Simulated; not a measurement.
What moves the pressure of ScCu?

```xyz
2
Lattice="3.2560 0.0000 0.0000 0.0000 3.2560 0.0000 0.0000 0.0000 3.2560" Properties=species:S:1:pos:R:3 pbc="T T T"
Sc    1.6280    1.6280    1.6280
Cu    0.0000    0.0000    0.0000
```

Atoms are numbered in the order listed.

The cell is COD entry 1523972, as deposited and not checked against the literature; nothing was relaxed.

All numbers below come from DFT, PBE, all-electron LAPW, scalar-relativistic.

Settings: a Γ-centred 11×11×11 k mesh, Fermi–Dirac smearing of 0.05 eV, basis error target 0.5 meV/atom, no spin polarisation.

In this reference run the pressure is 0.2 GPa (positive in compression). Each change below is made alone, on the same k mesh, with fractional coordinates held unless an atom is moved; x, y and z are the Cartesian axes.

(1) Order the changes by the shift of the pressure, most negative first.
A. spin-orbit coupling on
B. volume scaled by 1.02
C. functional lda
D. functional pbesol
E. volume scaled by 0.98

Results:

(1) C (-7.8 GPa), D (-4.1 GPa), B (-1.7 GPa), A (0.0 GPa), E (+1.9 GPa).

Cost: 6 timed runs behind this (inputs of 2 atoms) took 14 s to 2.3 min of wall time each (median 15 s), on one thread of Arm Neoverse V2 (where recorded). Some hosts were shared, so the times are rough. The program was a development build.
